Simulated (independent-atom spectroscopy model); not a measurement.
## Ta₃Sn: electron backscattering and penetration

Material: Ta₃Sn, density 14.96 g/cm³ (from a cell in the Crystallography Open Database). Simulated by single-scattering Monte Carlo in a thick homogeneous target (6000 tracks per energy, so values carry statistical noise): Dirac partial-wave elastic cross sections of free atoms and continuous slowing down by the Joy-Luo formula, without straggling or secondary electrons. Tracks are followed down to 3 % of the beam energy or 100 eV, whichever is larger.

Beam tilt 60° from the normal.

```tsv
beam (keV)	backscatter coefficient	mean exit energy / beam energy	depth holding 99 % of tracks (nm)	median deposition depth (nm)	radius holding 90 % of exits (nm)
10	0.61	0.81	210	50	120
20	0.61	0.83	620	160	330
50	0.65	0.84	2600	680	1400
```

Run: 1.5 s of CPU time on 1 thread of Intel(R) Xeon(R) Processor @ 2.60GHz (shared host), peak memory 0.87 GiB.
